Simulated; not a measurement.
A crystal relaxed with r2SCAN in a PAW code has space group Fm-3m (No. 225) and a = 10.035 Å.

| atom | site | x | y | z |
| --- | --- | --- | --- | --- |
| Na | 24e | 0.2219 | 0.0000 | 0.0000 |
| S | 8c | 0.2500 | 0.2500 | 0.7500 |
| Xx | 4b | 0.5000 | 0.0000 | 0.0000 |
| O | 32f | 0.3353 | 0.6647 | 0.8353 |
| F | 4a | 0.0000 | 0.0000 | 0.0000 |

r2SCAN gives an indirect gap of 5.62 eV, from X to Γ; the least direct gap is 5.63 eV at Γ. Least and direct gap differ so little that the kind isn't settled. With HSE06 the valence top lies at X and the conduction bottom at Γ, 6.72 eV higher; the smallest vertical gap, at Γ, is 6.73 eV. Least and direct gap differ so little that the kind isn't settled. With PBE0 the valence top lies at X and the conduction bottom at Γ, 7.488 eV higher; the smallest vertical gap, at Γ, is 7.494 eV. Least and direct gap differ so little that the kind isn't settled. Meshes: r2SCAN 4×4×4, HSE06 4×4×4, PBE0 4×4×4. r2SCAN's ε∞ is 2.1 in all directions.

Q: Which element is Xx?
A. Cl
B. Br
C. H
D. I

A: A. Xx is Cl: Na₆S₂O₈ClF (Fm-3m) from a database of computed structures. Around Na lie 1 F at 2.23 Å and 4 O at 2.41 Å and 1 Cl at 2.79 Å; around S lie 4 O at 1.48 Å; around Cl lie 6 Na at 2.79 Å; around O lie 1 S at 1.48 Å and 3 Na at 2.41 Å; around F lie 6 Na at 2.23 Å.

(Simulation; spin polarisation is off.)

For a response run the program warns that the ground state's bands aren't all converged, so ε∞ carries an extra error.

Cost: 7 timed runs behind this (inputs of 18 atoms) took 11 to 99 s of wall time each (median 27 s), on one NVIDIA H100 GPU, with 4 threads of AMD EPYC 7R13 (Zen 3). Of these: PBE band structure, 11 s; r2SCAN single point, 12 s; r2SCAN relaxation, 25 s; PBE relaxation, 27 s; PBE0 single point, 90 s; HSE06 single point, 99 s. This isn't a like-for-like benchmark. The hosts were shared with other jobs. The program was a development build.
